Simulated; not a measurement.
A (111) slab of Al2Ru (Fddd (No. 70)), 18 planes, outer planes Ru (top) and Ru (bottom), with 18 atoms (Al12Ru6) in a surface cell of A = 22.735 Å², as cut from the bulk:

```xyz
18
Lattice="4.6716 0.0000 0.0000 1.2014 4.8667 0.0000 0.0000 0.0000 25.1939" Properties=species:S:1:pos:R:3 pbc="T T T"
Ru    1.2014    0.8566    7.5000
Al    1.2537    3.4254    7.7929
Al    3.5895    1.4203    8.7196
Al    3.5519    4.0113    9.0606
Al    1.2161    2.0063    9.9873
Ru    1.2684    4.5750   10.2802
Ru    3.6042    2.5699   11.2069
Al    2.4551    0.2719   11.4998
Al    1.3208    3.1336   12.4265
Al    4.7533    0.8579   12.7674
Al    3.6189    3.7196   13.6942
Ru    2.4698    1.4216   13.9870
Ru    1.3354    4.2832   14.9138
Al    4.8580    1.9852   15.2067
Al    3.7236    4.8469   16.1334
Al    2.4845    2.5712   16.4743
Al    0.1487    0.5661   17.4010
Ru    4.8726    3.1348   17.6939
```

Level of theory: DFT PBE, scalar-relativistic, plane waves, PAW. Settings: cutoff 420 eV, Γ-centred mesh 8×7×1 on the computed 18-atom cell, Gaussian smearing of 0.05 eV; no spin polarisation.

Against the same 18 atoms in the bulk, the slab as cut lies 7.942 eV higher and the relaxed slab 6.904 eV higher.

Q: Work out the surface energy before and after relaxation.

A: The slab has two faces, so γ = (E_slab − N·E_bulk)/(2A), the mean of both. As cut: 7.942/(2 × 22.735) = 0.1747 eV/Å², and 1 eV/Å² = 16.02 J/m², so γ = 2.80 J/m². Relaxed: 6.904/(2 × 22.735) = 0.1518 eV/Å² = 2.43 J/m². Relaxation recovers 13 % of the cost of cutting.

Q: What is the ideal work of this cut, per area?

A: Griffith's ideal work is 2γ: 5.60 J/m² if the new faces stay rigid, 4.86 J/m² if they relax. Other cuts parallel to this plane can cost less. One thickness was run, 18 planes, so γ can still shift with it.

Wall time of the runs, where recorded: PBE cell relaxation (6 atoms), 22 s on 4 threads of Arm Neoverse V2; PBE single point (18 atoms), 67 s on 2 threads of Intel Xeon 6975P-C (Granite Rapids); PBE relaxation (18 atoms), 5.3 min on 2 threads of Intel Xeon 6975P-C (Granite Rapids). Launch command of the longest: `dft run input.yaml --threads 2 --pin off --max-ram 5120MiB --backend cpu --events-out ev --progress --plain --runs-dir out`. Each time covers all that its run computed. The hosts were shared, and the program was a development build.
